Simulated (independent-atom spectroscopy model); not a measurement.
# Microprobe k-ratios of CaB₂Rh₂

Material: CaB₂Rh₂, density 6.218 g/cm³ (from a cell in the Crystallography Open Database). k-ratios are calculated against notional pure-element standards by Monte Carlo with 8000 tracks; absorption is included, secondary fluorescence is not, and H to Be give no line. Absorption of lines under 1 keV comes from tables that are poor there, so their k-ratios are uncertain by tens of per cent; lines near an edge of the matrix are ill-defined too.

Beam 10 keV at normal incidence, take-off angle 52.5°.

| line | mass share (%) | k-ratio | k / mass fraction | escaping fraction | mean depth (nm) |
| --- | --- | --- | --- | --- | --- |
| Ca Kα | 15.0 | 0.159 | 1.06 | 0.91 | 110 |
| B Kα | 8.1 | 0.0972 | 1.20 | 0.52 | 160 |
| Rh Lα | 76.9 | 0.710 | 0.92 | 0.95 | 120 |

Run: 0.56 s of CPU time on 1 thread of Intel(R) Xeon(R) Processor @ 2.60GHz (shared host), peak memory 0.87 GiB. The time includes the standards where they had not yet been cached.
